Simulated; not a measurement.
Geometry optimisation: input, command and trajectory.

```yaml
crystal:
  lattice:
    - [1.412705158, 0.8156257033, 4.4593979905]
    - [-1.412705158, 0.8156257033, 4.4593979905]
    - [0.0, -1.6312514065, 4.4593979905]
  atoms:
    - { symbol: Cu, position: [0.0, 0.0, 0.0] }
    - { symbol: Pt, position: [0.5, 0.5, 0.5] }
basis:
  ecutwfc: 420
kpoints:
  mp_grid: { grid: [18, 18, 18] }
hamiltonian:
  xc: pbe
scf:
  occupations: { method: gaussian, width: 0.1 }
output:
  forces: true
  stress: true
  eigenvalues: true
relax:
  adjacent_minimum: "off"
  f_tol: 0.01
  max_steps: 30
  cell: { stress_tol: 0.1, fix: [volume] }
```

```bash
dft run input.yaml --threads 1 --pin off --max-ram 2560MiB --backend cpu --events-out ev --progress --plain --runs-dir out
```

Computed with an electronic-structure code, DFT PBE, scalar-relativistic, plane waves, PAW.

The volume is held at 1.1 times that of the relaxed cell.

Of 3 frames 3 are shown, positions in Å and forces in eV/Å; the SCF threshold varies from step to step. Steps run on the plane waves of an earlier cell, with a Pulay correction in the pressure. The basis is chosen afresh for the last frame, the zero of the energies, and at times for earlier ones too; energy and pressure step there, also at an unchanged geometry.

```xyz
2
Lattice="1.4127 0.8156 4.4594 -1.4127 0.8156 4.4594 0.0000 -1.6313 4.4594" Properties=species:S:1:pos:R:3:forces:R:3 pbc="T T T" step=1 free_energy_over_end_meV_per_atom=0.04 pressure_GPa=-14.50
Cu    0.0000    0.0000    0.0000    0.0000    0.0000    0.0000
Pt    0.0000    0.0000    6.6891    0.0000    0.0000    0.0000
2
Lattice="1.4115 0.8150 4.4668 -1.4115 0.8150 4.4668 0.0000 -1.6299 4.4668" Properties=species:S:1:pos:R:3:forces:R:3 pbc="T T T" step=2 free_energy_over_end_meV_per_atom=0.00 pressure_GPa=-14.49
Cu    0.0000    0.0000    0.0000    0.0000    0.0000    0.0000
Pt    0.0000    0.0000    6.7002    0.0000    0.0000    0.0000
2
Lattice="1.4115 0.8150 4.4668 -1.4115 0.8150 4.4668 0.0000 -1.6299 4.4668" Properties=species:S:1:pos:R:3:forces:R:3 pbc="T T T" step=3 free_energy_over_end_meV_per_atom=0.00 pressure_GPa=-14.49
Cu    0.0000    0.0000    0.0000    0.0000    0.0000    0.0000
Pt    0.0000    0.0000    6.7002    0.0000    0.0000    0.0000
```

It took 68 s on 1 thread of Arm Neoverse V2, with other jobs on the host, peak memory 0.61 GiB.

Spin–orbit coupling is left out, which can shift energies with elements as heavy as these.